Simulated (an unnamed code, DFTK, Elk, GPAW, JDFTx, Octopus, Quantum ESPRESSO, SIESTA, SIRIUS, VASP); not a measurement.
## One calculation of AlN, 10 ways

```
Al N
1.0
     3.11300    0.00000    0.00000
    -1.55650    2.69594    0.00000
     0.00000    0.00000    4.98100
Al N
2 2
Direct
  0.66667 0.33333 0.50000
  0.33333 0.66667 0.00000
  0.66667 0.33333 0.88000
  0.33333 0.66667 0.38000
```

Alike in all runs: task single point; functional PBEsol; k mesh 10 × 10 × 6; occupations fermi-dirac, width 0.05 eV; no spin polarisation; no spin-orbit coupling. Pressure is positive in compression and, in plane waves, holds the error of the finite cutoff.

```json
{"program and potentials": "Elk, all-electron APW+lo, large basis", "plane-wave cutoff (eV)": "-", "notes": "-", "pressure (GPa)": "-", "largest force (eV/Å)": "0.131"}
{"program and potentials": "DFTK, PseudoDojo SR PBEsol 0.4.1 standard (PBEsol)", "plane-wave cutoff (eV)": "1143", "notes": "-", "pressure (GPa)": "0.13", "largest force (eV/Å)": "0.132"}
{"program and potentials": "GPAW, PAW data sets generated for this functional", "plane-wave cutoff (eV)": "800", "notes": "-", "pressure (GPa)": "1.11", "largest force (eV/Å)": "0.134"}
{"program and potentials": "JDFTx, PseudoDojo-SR-PBEsol-0.4.1-standard with smoothed tails", "plane-wave cutoff (eV)": "1143", "notes": "-", "pressure (GPa)": "0.13", "largest force (eV/Å)": "0.132"}
{"program and potentials": "SIRIUS, PseudoDojo 0.4.1 PBEsol standard (scalar relativistic)", "plane-wave cutoff (eV)": "1152", "notes": "-", "pressure (GPa)": "0.13", "largest force (eV/Å)": "0.132"}
{"program and potentials": "Quantum ESPRESSO, GBRV 1.5 PBEsol", "plane-wave cutoff (eV)": "612", "notes": "-", "pressure (GPa)": "0.60", "largest force (eV/Å)": "0.128"}
{"program and potentials": "VASP, PBE PAW files Al, N, 520 eV", "plane-wave cutoff (eV)": "520", "notes": "potentials made for PBE", "pressure (GPa)": "0.23", "largest force (eV/Å)": "0.132"}
{"program and potentials": "Octopus, pseudodojo_pbesol (PseudoDojo 0.4, PBEsol)", "plane-wave cutoff (eV)": "-", "notes": "-", "pressure (GPa)": "-", "largest force (eV/Å)": "0.132"}
{"program and potentials": "unnamed code, all-electron LAPW, scalar-relativistic", "plane-wave cutoff (eV)": "-", "notes": "-", "pressure (GPa)": "0.11", "largest force (eV/Å)": "0.130"}
{"program and potentials": "SIESTA, files PseudoDojo sr-pbesol-0.4.1-standard, DZP (energy shift 0.003 Ry)", "plane-wave cutoff (eV)": "-", "notes": "atomic basis", "pressure (GPa)": "1.92", "largest force (eV/Å)": "0.136"}
```

Force on atom 1 (Al), eV/Å:

```json
{"program and potentials": "Elk, all-electron APW+lo, large basis", "x": "0.000", "y": "0.000", "z": "-0.131"}
{"program and potentials": "DFTK, PseudoDojo SR PBEsol 0.4.1 standard (PBEsol)", "x": "0.000", "y": "0.000", "z": "-0.132"}
{"program and potentials": "GPAW, PAW data sets generated for this functional", "x": "0.000", "y": "0.000", "z": "-0.134"}
{"program and potentials": "JDFTx, PseudoDojo-SR-PBEsol-0.4.1-standard with smoothed tails", "x": "0.000", "y": "0.000", "z": "-0.132"}
{"program and potentials": "SIRIUS, PseudoDojo 0.4.1 PBEsol standard (scalar relativistic)", "x": "0.000", "y": "0.000", "z": "-0.132"}
{"program and potentials": "Quantum ESPRESSO, GBRV 1.5 PBEsol", "x": "0.000", "y": "0.000", "z": "-0.128"}
{"program and potentials": "VASP, PBE PAW files Al, N, 520 eV", "x": "0.000", "y": "0.000", "z": "-0.132"}
{"program and potentials": "Octopus, pseudodojo_pbesol (PseudoDojo 0.4, PBEsol)", "x": "0.000", "y": "0.000", "z": "-0.132"}
{"program and potentials": "unnamed code, all-electron LAPW, scalar-relativistic", "x": "0.000", "y": "0.000", "z": "-0.130"}
{"program and potentials": "SIESTA, files PseudoDojo sr-pbesol-0.4.1-standard, DZP (energy shift 0.003 Ry)", "x": "0.000", "y": "0.000", "z": "-0.136"}
```

The pressure spans 0.11 (unnamed code, all-electron LAPW, scalar-relativistic) to 1.92 GPa (SIESTA, files PseudoDojo sr-pbesol-0.4.1-standard, DZP (energy shift 0.003 Ry)), with all-electron results at 0.11. The pressure on the cell as given of SIESTA, files PseudoDojo sr-pbesol-0.4.1-standard, DZP (energy shift 0.003 Ry) lies far from the others; the cause wasn't traced. Rows in atomic bases carry the error of their basis and grid, which can be large.

The functional is the same throughout but for its coding, so the spread measures potentials, basis and numerics; runs on potential files found faulty are left out.

How long it took:

- Elk: 4 threads of an Intel Xeon at 2.5 GHz (Skylake/Cascade Lake), started by `OMP_NUM_THREADS=4 elk`.
- DFTK: 1 thread of an Intel Xeon 6975P-C (Granite Rapids), started by `julia --threads=1 run.jl`.
- GPAW: 1 thread of an Intel Xeon at 2.5 GHz (Skylake/Cascade Lake), started by `gpaw-setup -f PBEsol Al N; OMP_NUM_THREADS=1 python run.py`.
- JDFTx: 1 thread of an Intel Xeon Platinum 8488C (Sapphire Rapids), started by `jdftx -c 1 -i AlN.in -o AlN.out`.
- SIRIUS: 1 thread of an AMD EPYC 7R43 (Zen 3).
- Quantum ESPRESSO: 2 cores (one MPI rank each) of an Arm Neoverse V2.
- VASP: 1 core of an Intel Xeon 6975P-C (Granite Rapids), started by `mpirun -np 1 vasp_std > vasp.out`.
- Octopus: 1 thread of an Intel Xeon 6975P-C (Granite Rapids), started by `OMP_NUM_THREADS=1 octopus > out.log`.
- unnamed code: 18 s of wall time on 2 threads of an Arm Neoverse V1, started by `dft run input.yaml --threads 2 --pin off --max-ram 8192MiB --backend cpu --events-out ev --progress --plain --runs-dir out`.
- SIESTA: 1 thread of an Intel Xeon Platinum 8488C (Sapphire Rapids), started by `siesta < AlN.fdf > AlN.out 2>&1`.

Each run was timed once on a shared host, so it is rough. A run may also have computed things that aren't shown. The unnamed code was a development build. The version of Quantum ESPRESSO was 7.5.
